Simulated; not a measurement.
# MnRh: one input, then a changed one

Structure from Materials Project entry mp-417 (possibly hypothetical), not relaxed further. The listed cell was then made from it by scaling, straining or moving an atom.

First run: DFT, PBE, all-electron PAW with datasets made for the crystal, scalar-relativistic.

Command: `dft run input.yaml --threads 1 --pin off --max-ram 3072MiB --backend cpu --events-out ev --progress --plain --runs-dir out` The run took 15 s on 1 thread of AMD EPYC 9R45 (Zen 5), with other jobs on the host.

```yaml
crystal:
  lattice:
    - [3.0868672669, 0.0, 0.0]
    - [0.0, 3.0868672669, 0.0]
    - [0.0, 0.0, 3.0868672669]
  atoms:
    - { symbol: Mn, position: [0.0, 0.0, 0.0], spin: 4.0 }
    - { symbol: Rh, position: [0.5, 0.5, 0.5], spin: 1.0 }
magnetization:
  spin_polarized: true
kpoints:
  mp_grid: { grid: [11, 11, 11] }
scf:
  occupations: { method: fermi_dirac, width: 0.05 }
hamiltonian:
  xc: pbe
  pseudopotentials: { kind: all_electron, datasets: crystal }
output:
  forces: true
  stress: true
  eigenvalues: true
  efg: { contact_densities: true }
```

Result: converged; pressure -8.66 GPa; moment 4.09 μB; 10 SCF iterations.

The input is then changed:

```diff
@@ -13,6 +13,7 @@
 scf:
   occupations: { method: fermi_dirac, width: 0.05 }
+  convergence: { dr2_threshold: 1.0e-09 }
 hamiltonian:
-  xc: pbe
+  xc: rpbe
   pseudopotentials: { kind: all_electron, datasets: crystal }
 output:
```

(1) What does the second run give?

## Answers

(1) It converged; pressure -4.10 GPa; moment 4.11 μB; 12 SCF iterations.
